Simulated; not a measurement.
# ThTi₂O₆: gradients before and after relaxing the atoms

Start: an entry of the Crystallography Open Database (COD), atoms as given.

```cif
data_ThTi2O6
_symmetry_space_group_name_H-M 'C2/c'
_symmetry_Int_Tables_number 15
_cell_length_a 10.7990
_cell_length_b 8.5700
_cell_length_c 5.1920
_cell_angle_alpha 90.000
_cell_angle_beta 115.290
_cell_angle_gamma 90.000
loop_
_atom_site_label
_atom_site_type_symbol
_atom_site_symmetry_multiplicity
_atom_site_Wyckoff_symbol
_atom_site_fract_x
_atom_site_fract_y
_atom_site_fract_z
Th Th 4 e 0.5000 0.6909 0.7500
Ti Ti 8 f 0.2691 0.0819 0.5598
O7 O 8 f 0.3600 0.0880 0.9700
O11 O 8 f 0.8630 0.9590 0.8470
O15 O 8 f 0.6400 0.7570 0.5300
```

One atom of each set is listed; the run and its k-mesh use a cell of 18 atoms with edges of 6.89, 6.89, 5.19 Å.

All values are calculated (DFT, PBE, plane waves and PAW, scalar-relativistic, 420 eV cutoff, Γ-centred 4×4×5 k-points, Fermi–Dirac smearing 0.02 eV), not measured.

The largest force at the start is 0.42 eV/Å. Relaxing the ions at fixed cell moves them by 0.029 Å at most (atom 9, O) and 0.019 Å rms.

```
site  moved (Å)                                        first shell before                                         first shell after  V_zz before (10²¹ V/m²)  η before
  Th      0.021                                        8 O at 2.32–2.65 Å                                        8 O at 2.32–2.63 Å                    -20.3      0.58
  Ti      0.015                                        6 O at 1.86–2.01 Å                                        6 O at 1.86–2.03 Å                    -2.69      0.77
  O7      0.029                           2 Ti at 1.92–1.93 Å, angle 100°                            2 Ti at 1.93–1.94 Å, angle 99°                     1.64      0.28
 O11      0.012  2 Ti at 1.99–2.01 Å, 1 Th at 2.36 Å; also 1 Th at 2.65 Å  2 Ti at 2.01–2.02 Å, 1 Th at 2.35 Å; also 1 Th at 2.63 Å                     0.99      0.64
 O15      0.012                       2 Ti at 1.86–2.01 Å, 1 Th at 2.32 Å                       2 Ti at 1.86–2.03 Å, 1 Th at 2.32 Å                     1.41      0.39
```

**Question.** What are V_zz and η after the relaxation?

**Answer.** 

```
site  V_zz after  η after  change of V_zz
  Th      -19.15     0.77           +1.16
  Ti       -2.97     0.80           -0.28
  O7        1.67     0.29           +0.03
 O11        0.93     0.61           -0.06
 O15        1.57     0.43           +0.16
```

The largest change of V_zz is on Th, from -20.3 to -19.15. In per cent, |V_zz| changes by -6 on Th, +10 on Ti, -6 to +12 on O (all sites that start above 0.5). Where |V_zz| stays above 0.1, η moves most on Th, from 0.58 to 0.77.

Spin–orbit coupling is left out, which shifts gradients on Th by tens of per cent.
Before: At this cell the PBE pressure is 5 GPa, so with PBE the cell would grow if it were relaxed.
After: At this cell the principal stresses reach 5 GPa in size with PBE, which can matter for small gradients.

Cost: of two timed runs behind this (inputs of 18 atoms), the shorter needed 40 s of wall time and the longer 2.9 min, on one thread of Intel Xeon Platinum 8559C (Emerald Rapids). Launch command: `dft run input.yaml --threads 1 --pin off --max-ram 3072MiB --backend cpu --events-out ev --progress --plain --runs-dir out`. The hosts were shared, so the times are rough. The program was a development build.
